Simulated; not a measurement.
## V2O5 — ¹⁷O NMR of the central transition

Cell: a computed structure from the Materials Project (it need not be an observed phase).

```cif
data_V2O5
_symmetry_space_group_name_H-M 'Pmmn:1'
_symmetry_Int_Tables_number 59
_cell_length_a 3.6347
_cell_length_b 11.4193
_cell_length_c 6.3249
_cell_angle_alpha 90.000
_cell_angle_beta 90.000
_cell_angle_gamma 90.000
loop_
_atom_site_label
_atom_site_type_symbol
_atom_site_symmetry_multiplicity
_atom_site_Wyckoff_symbol
_atom_site_fract_x
_atom_site_fract_y
_atom_site_fract_z
V V 4 e 0.0000 0.1489 0.9160
O5 O 2 a 0.0000 0.0000 0.0151
O6 O 4 e 0.0000 0.1398 0.6631
O7 O 4 e 0.5000 0.1816 0.9914
```

One atom of each set is listed.

Level of theory: DFT, PBE, plane waves and PAW, scalar-relativistic, 420 eV cutoff, Γ-centred 6×2×4 k-points, Fermi–Dirac smearing 0.02 eV.

¹⁷O has I = 5/2 and Q = -25.58 mb (Pyykkö 2018); at 11.7 T its Larmor frequency is ν₀ = 67.6 MHz. Only the quadrupole interaction is simulated: positions count from each site's isotropic chemical shift, and J coupling is left out, as are shift anisotropy and dipolar coupling, which fast spinning averages.

**Question.** Simulate the second-order pattern (fast magic-angle spinning, Gaussian broadening 0.07 kHz) of site O5 (2 V at 1.81 Å, angle 140°).

**Answer.** The calculation gives C_Q = 3.12 MHz and η = 0.10, so ν_Q = 0.468 MHz and the centre of gravity lies at -12.8 ppm (-0.867 kHz).

```
offset (kHz)  height
      -2.255       0
      -2.187       1
      -2.118       6
      -2.050       6
      -1.982       6
      -1.913       7
      -1.845       7
      -1.776       7
      -1.708       7
      -1.639       7
      -1.571       8
      -1.503       8
      -1.434      21
      -1.366      64
      -1.297      88
      -1.229      67
      -1.160      54
      -1.092      49
      -1.023      47
      -0.955      45
      -0.887      45
      -0.818      45
      -0.750      46
      -0.681      49
      -0.613      52
      -0.544      58
      -0.476      69
      -0.408      97
      -0.339     100
      -0.271      56
      -0.202       6
      -0.134       0
```

At O5 V_zz points along the bisector of its two bonds (within 1°).

At this cell the principal stresses reach 6 GPa in size with PBE, which can matter for small gradients. The largest force is 1.4 eV/Å, so the atoms aren't at the calculated equilibrium and relaxing them would move these values.

Time and hardware: the run behind this (14 atoms in its input) needed 30 s of wall time on one thread of Arm Neoverse V2. Launch command: `dft run input.yaml --threads 1 --pin off --max-ram 2560MiB --backend cpu --events-out ev --progress --plain --runs-dir out`. The host was shared with other jobs. The program was a development build.
